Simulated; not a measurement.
## CaB2H4O6 — 17O NMR of the central transition

Cell: a Materials Project structure (computed, not necessarily an observed phase), atoms as given.

Space group C2/c (No. 15); a = 10.1346, b = 9.7686, c = 4.4276 Å, β = 91.06°.

| site | Wyckoff | site symmetry | x | y | z |
| --- | --- | --- | --- | --- | --- |
| Ca | 4e | 2 | 0.5000 | 0.2922 | 0.2500 |
| B | 8f | 1 | 0.7911 | 0.9324 | 0.6889 |
| H7 | 8f | 1 | 0.3848 | 0.0245 | 0.1296 |
| H11 | 8f | 1 | 0.2969 | 0.7747 | 0.2838 |
| O15 | 8f | 1 | 0.8326 | 0.9512 | 0.3759 |
| O19 | 8f | 1 | 0.6420 | 0.9170 | 0.6984 |
| O23 | 8f | 1 | 0.3569 | 0.3035 | 0.7983 |

One atom of each set is listed; the run and its k-mesh use a cell of 26 atoms with edges of 7.04, 7.04, 4.43 Å.

Computed with an electronic-structure code: DFT, r2SCAN, plane waves and PAW, scalar-relativistic, 500 eV cutoff, Γ-centred 3×3×5 k-points, Fermi–Dirac smearing 0.02 eV.

17O has I = 5/2 and Q = -25.58 mb (Pyykkö 2018); at 18.8 T its Larmor frequency is ν₀ = 108.6 MHz. Only the quadrupole interaction is simulated: positions count from each site's isotropic chemical shift, and J coupling is left out, as are shift anisotropy and dipolar coupling, which fast spinning averages.

Problem. What does the 17O spectrum (fast magic-angle spinning) show for each site?

Solution. 

```tsv
site	first shell	C_Q (MHz)	η	P_Q (MHz)	δ_QIS (ppm)	breadth (kHz)
O15	2 B at 1.46–1.47 Å, angle 123°; also 1 Ca at 2.37 Å	-5.37	0.63	5.71	-16.6	4.17
O19	1 H at 0.99 Å, 1 B at 1.52 Å, angle 104°; also 1 H at 1.81 Å, 1 Ca at 2.51 Å	-6.41	0.84	7.12	-25.8	6.31
O23	1 H at 0.98 Å, 1 B at 1.50 Å, angle 111°; also 2 Ca at 2.45–2.85 Å	-7.93	0.77	8.68	-38.4	9.49
```

δ_QIS = −(ν_Q²/30ν₀²)[I(I+1) − 3/4](1 + η²/3) × 10⁶ ppm with ν_Q = 3|C_Q|/[2I(2I−1)]; it falls as 1/B₀² in ppm, and the breadth as 1/B₀ in kHz.

At O15 V_zz runs parallel to the line that joins its two neighbours (within 2°).

At this cell the principal stresses reach 6 GPa in size with r2SCAN, which can matter for small gradients. The largest force is 0.5 eV/Å, so the atoms aren't at the calculated equilibrium and relaxing them would move these values.

Hardware: 1 thread of Arm Neoverse V1 (aarch64; 8 cores open to the job, memory cap 2.5 GiB, no GPU), a shared host with a load of 0.5 a core. Wall time 71 s, CPU time 71 s, peak memory 1 GiB.
